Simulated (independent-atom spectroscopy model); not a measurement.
Simulated without chemical shifts from Dirac-Slater cross sections, dipole angular factors and TPP-2M paths; analyser transmission is flat. The TPP-2M gap parameter is set to 0, which shortens the paths if the solid is an insulator. Listed are full shells bound by more than 14 eV, with kinetic energy above 150 eV and area above 1 % of the strongest (a doublet is listed only if both partners pass the cuts on binding and kinetic energy, and then whole if its stronger partner passes 1 %); Auger lines and the 2s levels of N, O and F are left out, and shallow levels are bands in real solids. Conditions: photon energy 1253.6 eV, 60° between source and analyser; density 3.507 g/cm³.

Q: Every element of the compound shows at least one peak. Which elements are present, and in what ratio?

```
binding energy (eV)  relative intensity
               15.3                12.0
               16.3                 6.2
               30.5                 7.0
               54.7                 2.0
              112.0                79.6
              113.0                54.6
              239.1               100.0
              248.7                50.9
              326.7                40.2
              532.0                63.5
```

In this model the signal per atom, relative to the largest, is 1.00 for the peak at 239.1, 0.0195 for the peak at 54.7, 0.635 for the peak at 532.0.

A: RbLiO. Assignments: 15.3 Rb 4p3/2, 16.3 Rb 4p1/2, 30.5 Rb 4s, 54.7 Li 1s, 112.0 Rb 3d5/2, 113.0 Rb 3d3/2, 239.1 Rb 3p3/2, 248.7 Rb 3p1/2, 326.7 Rb 3s, 532.0 O 1s. Intensity over signal per atom gives Rb 100.0/1.00 ≈ 100, Li 2.0/0.0195 ≈ 100, O 63.5/0.635 ≈ 100, in the ratio 1 : 1 : 1.
